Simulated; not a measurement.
A crystal relaxed with r2SCAN+rVV10 in a PAW code has space group Cmc2_1 (No. 36) and a = 6.113 Å, b = 5.226 Å, c = 5.383 Å.

```csv
atom,site,x,y,z
H,4a,0.5000,0.4401,0.8157
Xx,4a,0.5000,0.2427,0.0053
```

r2SCAN gives a direct gap of 5.24 eV at Γ. A second conduction valley, at Y, lies only 30 meV higher, so their order isn't settled. With HSE06 the gap is 5.93 eV and direct, at Γ. Meshes: r2SCAN 6×6×6, HSE06 4×4×4. r2SCAN's ε∞ is 2.4, 3.0 and 3.1 along x, y and z.

**Question.** Which element is Xx?
A. Cl
B. Br
C. I
D. F

**Answer.** B. Xx is Br: a 4-atom cell of HBr started from a crystallographic database with hydrogen sites as listed. H has 1 Br at 1.45 Å; Br has 1 H at 1.45 Å.

Spin-unpolarised throughout; all numbers are computed.

The runs are scalar-relativistic, without spin-orbit coupling.

The meshes of the hybrids are coarse, so their gaps aren't converged to the digits shown.

Time and hardware: 8 timed runs behind this (inputs of 4 atoms) needed 1.8 to 34 s of wall time each (median 17 s), on 2 threads of AMD EPYC 9R45 (Zen 5). The hosts were shared, so the times are rough. The program was a development build.
